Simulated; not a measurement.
**RbPbCl3: what changed settings do**

The reference input for the program (plane-wave DFT with PAW):

```yaml
crystal:
  lattice:
    - [5.723076, 0.0, 0.0]
    - [0.0, 5.723076, 0.0]
    - [0.0, 0.0, 5.723076]
  atoms:
    - { symbol: Rb, position: [0.5, 0.5, 0.5] }
    - { symbol: Pb, position: [0.0, 0.0, 0.0] }
    - { symbol: Cl, position: [0.5, 0.0, 0.0] }
    - { symbol: Cl, position: [0.0, 0.5, 0.0] }
    - { symbol: Cl, position: [0.0, 0.0, 0.5] }
basis:
  ecutwfc: 420
kpoints:
  mp_grid: { grid: [4, 4, 4] }
hamiltonian:
  xc: pbe
scf:
  occupations: { method: gaussian, width: 0.1 }
output:
  forces: true
  stress: true
  eigenvalues: true
```

Command:

```bash
dft run input.yaml --threads 1 --pin off --max-ram 1331MiB --backend cpu --events-out ev --progress --plain --runs-dir out
```

The run converges in 6 SCF iterations on 10 irreducible k-points: pressure -0.08 GPa, gap on the sampled k-points 2.21 eV.

Settings here are deliberately varied, not converged. Each trial's input is given as a difference from the reference's; energies are extrapolated to zero smearing where there is one, and pressure is positive in compression.

Question: Trial 1:

```diff
 kpoints:
-  mp_grid: { grid: [4, 4, 4] }
+  mp_grid: { grid: [2, 4, 5] }
 scf:
+  max_iter: 80
+  convergence: { dr2_threshold: "1e-4 eV" }
```

What happens?

Answer: The run converges in 6 SCF iterations on 18 irreducible k-points: energy 29.2 meV per atom above the reference, pressure 0.20 GPa, gap on the sampled k-points 2.40 eV. It warns that the SCF threshold is loose for the forces; that the SCF threshold is loose for the stress; that the mesh lowers the symmetry.

Question: Trial 2 (one atom moved):

```diff
 crystal:
   atoms:
-    - { symbol: Cl, position: [0.0, 0.5, 0.0] }
+    - { symbol: Cl, position: [0.0349462422, 0.5, 0.0] }
 kpoints:
-  mp_grid: { grid: [4, 4, 4] }
+  mp_grid: { kspacing: 1.2 }
 hamiltonian:
-  xc: pbe
+  xc: pw92
 scf:
-  occupations: { method: gaussian, width: 0.1 }
+  occupations: { method: tetrahedron_uncorrected }
+  mixing: { beta: 0.034 }
+  max_iter: 56
 output:
+  optics: { e_range: [0, 10], sigma: 0.2 }
```

How does this run end?

Answer: The run converges in 12 SCF iterations on 1 irreducible k-point: pressure -5.69 GPa, largest force 0.513 eV/Å, gap on the sampled k-points 4.85 eV. It warns that the tetrahedra were set aside for another filling of the bands.

Question: Trial 3:

```diff
 basis:
-  ecutwfc: 420
+  ecutwfc: 260
 hamiltonian:
+  dispersion: d3bj
 scf:
+  max_iter: 40
```

What happens?

Answer: The run converges in 6 SCF iterations on 10 irreducible k-points: pressure -0.88 GPa, gap on the sampled k-points 2.25 eV. It warns that the cutoff lies under the recommended one, 420 eV for these potentials.

Question: Trial 4:

```diff
 basis:
-  ecutwfc: 420
+  ecutwfc: 350
 kpoints:
-  mp_grid: { grid: [4, 4, 4] }
+  mp_grid: { kspacing: 0.59 }
 hamiltonian:
-  xc: pbe
+  xc: lda
+  hubbard: { sites: [{ species: Cl, l: p, u_eff: 5.5 }] }
 output:
-  forces: true
+  forces: false
```

What does the program give?

Answer: The run converges in 8 SCF iterations on 4 irreducible k-points: pressure -0.73 GPa, gap on the sampled k-points 3.09 eV. It warns that the cutoff lies under the recommended one, 420 eV for these potentials. Under a U the state reached may not be the lowest.

Question: Trial 5:

```diff
 basis:
-  ecutwfc: 420
+  ecutwfc: 500
 hamiltonian:
-  xc: pbe
+  xc: r2scan
```

What happens?

Answer: The run converges in 6 SCF iterations on 10 irreducible k-points: pressure -0.77 GPa, gap on the sampled k-points 2.60 eV.

Question: Trial 6:

```diff
 basis:
-  ecutwfc: 420
+  ecutwfc: 160
 hamiltonian:
-  xc: pbe
+  xc: pbesol
```

What does the program give?

Answer: The run converges in 8 SCF iterations on 10 irreducible k-points: pressure -2.19 GPa (unreliable at so low a cutoff), gap on the sampled k-points 2.85 eV. It warns that the cutoff lies under the recommended one, 420 eV for these potentials.

Wall-clock times with 5 atoms in the input: PBEsol single point, 1.2 s; PBE+D3(BJ) single point, 1.6 s; LDA+U single point, 2.5 s; PBE single point (2 runs), 3 to 5.3 s each; r2SCAN single point, 8.4 s; LDA single point, 14 s. They ran on one thread (processor not recorded). Each time covers all that its run computed. The program was a development build.
